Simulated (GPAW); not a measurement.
A run of GPAW 26.7.0 is set up as follows.

Contents of run.py:

```python
from ase import Atoms
from ase.filters import FrechetCellFilter
from ase.io import write
from ase.optimize import BFGS
from gpaw import GPAW, PW, setup_paths

setup_paths.insert(0, '.')

atoms = Atoms(['Pb', 'Se'],
              cell=[[0.0, 3.06065, 3.06065],
                    [3.06065, 0.0, 3.06065],
                    [3.06065, 3.06065, 0.0]],
              scaled_positions=[[0.0, 0.0, 0.0],
                                [0.5, 0.5, 0.5]],
              pbc=True)

calc = GPAW(mode=PW(600),
            xc='PBEsol',
            kpts={'size': (8, 8, 8), 'gamma': True},
            occupations={'name': 'fermi-dirac', 'width': 0.05},
            nbands=19,
            convergence={'density': 1e-05, 'forces': 0.0001},
            maxiter=150,
            txt='gpaw.txt')
atoms.calc = calc
opt = BFGS(FrechetCellFilter(atoms), trajectory='relax.traj', logfile='-')
done = opt.run(fmax=0.02, steps=60)
calc.write('gs.gpw')
write('result.traj', atoms)
print('Converged:', done)
print('Cell:', atoms.cell.cellpar().round(4))
print('Volume:', round(atoms.get_volume(), 4))
print(atoms.get_scaled_positions().round(5))
```

Potentials or basis: PAW data sets generated in the run's folder for this functional, pw.

The run is started by

```console
$ gpaw-setup -f PBEsol Pb Se
$ OMP_NUM_THREADS=1 python run.py
```

(1) What does it give for the band gap on the k mesh?

(2) What does it give for the relaxed cell?

## Answers

(1) 0.11 eV, direct.

(2) a = 4.308 Å, b = 4.308 Å, c = 4.308 Å, α = 60.00°, β = 60.00°, γ = 60.00°.

Caveat: the real-space grid changes only in steps as the cell moves; spin-orbit coupling is left out, which as a rule narrows the gap of such compounds by several tenths of an eV.

The cell as given is a measured one (28.67 Å³/atom); PBEsol puts the equilibrium volume -1.4 % from it, thermal expansion not counted.

The PBEsol cell relaxation behind this (2 atoms in its input) needed 55 s of wall time on one thread of Arm Neoverse V1. The host was shared, so the time is rough.
